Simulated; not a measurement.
A relaxation computed with an electronic-structure code, from input to last step.

```yaml
crystal:
  lattice:
    - [-1.372585715, 1.372585715, 2.210916811]
    - [1.372585715, -1.372585715, 2.210916811]
    - [1.372585715, 1.372585715, -2.210916811]
  atoms:
    - { symbol: Ga, position: [0.0, 0.0, 0.0] }
basis:
  ecutwfc: 420
kpoints:
  mp_grid: { grid: [20, 20, 20] }
hamiltonian:
  xc: pbesol
scf:
  occupations: { method: gaussian, width: 0.1 }
output:
  forces: true
  stress: true
  eigenvalues: true
relax:
  adjacent_minimum: "off"
  f_tol: 0.01
  max_steps: 30
  cell: { stress_tol: 0.1, fix: [volume] }
```

```bash
dft run input.yaml --threads 1 --pin off --max-ram 2560MiB --backend cpu --events-out ev --progress --plain --runs-dir out
```

These are results of DFT PBEsol, scalar-relativistic, plane waves, PAW, not measurements.

The volume is held at 0.94 times that of the relaxed cell.

Of 3 frames 3 are shown, positions in Å and forces in eV/Å; the SCF threshold varies from step to step. Steps run on the plane waves of an earlier cell, with a Pulay correction in the pressure. The basis is chosen afresh for the last frame, the zero of the energies, and at times for earlier ones too; energy and pressure step there, also at an unchanged geometry.

```xyz
1
Lattice="-1.3726 1.3726 2.2109 1.3726 -1.3726 2.2109 1.3726 1.3726 -2.2109" Properties=species:S:1:pos:R:3:forces:R:3 pbc="T T T" step=1 free_energy_over_end_meV_per_atom=0.02 pressure_GPa=4.33
Ga    0.0000    0.0000    0.0000    0.0000    0.0000    0.0000
1
Lattice="-1.3736 1.3736 2.2077 1.3736 -1.3736 2.2077 1.3736 1.3736 -2.2077" Properties=species:S:1:pos:R:3:forces:R:3 pbc="T T T" step=2 free_energy_over_end_meV_per_atom=0.00 pressure_GPa=4.32
Ga    0.0000    0.0000    0.0000    0.0000    0.0000    0.0000
1
Lattice="-1.3736 1.3736 2.2077 1.3736 -1.3736 2.2077 1.3736 1.3736 -2.2077" Properties=species:S:1:pos:R:3:forces:R:3 pbc="T T T" step=3 free_energy_over_end_meV_per_atom=0.00 pressure_GPa=4.33
Ga    0.0000    0.0000    0.0000    0.0000    0.0000    0.0000
```

Time: 50 s on 1 thread of Intel(R) Xeon(R) Processor @ 2.50GHz (Skylake/Cascade Lake), on a shared host, peak memory 0.45 GiB.